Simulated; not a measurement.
ScS:

```xyz
2
Lattice="0.0000 2.5830 2.5830 2.5830 0.0000 2.5830 2.5830 2.5830 0.0000" Properties=species:S:1:pos:R:3 pbc="T T T"
Sc    2.5830    2.5830    2.5830
S     0.0000    0.0000    0.0000
```

| Property | Result |
| --- | --- |
| Program | unnamed code |
| Task | relaxation of cell and atoms |
| Functional | HF |
| Potentials or basis | built-in PAW |
| Cutoff | 420 eV (not typed: the program's choice for these potentials) |
| k mesh | 5 × 5 × 5 |
| Occupations | fermi-dirac, width 0.05 eV |
| Spin | no spin polarisation |

At the start: volume 17.23 Å³/atom.

**Question.** How do energy, volume and symmetry change on relaxing?

**Answer.** It ends after 5 steps and the volume is 18.70 Å³/atom (+8.5 %); space group Fm-3m (No. 225, to 0.05 Å).

Step by step:
```csv
step,energy change (eV),largest force (eV/Å),volume (Å³)
1,0.0000,0.0000,34.47
2,-0.0788,0.0000,38.19
3,-0.0847,0.0000,37.49
4,-0.0849,0.0000,37.40
5,-0.0880,0.0000,37.40
```

Final structure:
```yaml
crystal:
  lattice:
    - [0.00000, 2.65421, 2.65421]
    - [2.65421, 0.00000, 2.65421]
    - [2.65421, 2.65421, 0.00000]
  atoms:
    - { symbol: Sc, position: [0.50000, 0.50000, 0.50000] }
    - { symbol: S, position: [0.00000, 0.00000, 0.00000] }
```

Caveat: the k mesh is coarse (spacing up to 0.42 Å⁻¹), so the values aren't converged, least of all with exact exchange; the plane-wave basis is chosen anew once the cell has moved, so the energies of steps on either side of that aren't comparable; the PAW data sets come from PBE, with cores solved anew for the run's functional, which leaves a small shift of forces and pressure.

The HF cell relaxation behind this (2 atoms in its input) needed 56 s on 2 threads of Arm Neoverse V1, with a peak memory of 0.77 GiB. Launch command: `dft run input.yaml --threads 2 --pin off --max-ram 5632MiB --backend cpu --events-out ev --progress --plain --runs-dir out`. The host was shared with other jobs. The program was a development build.
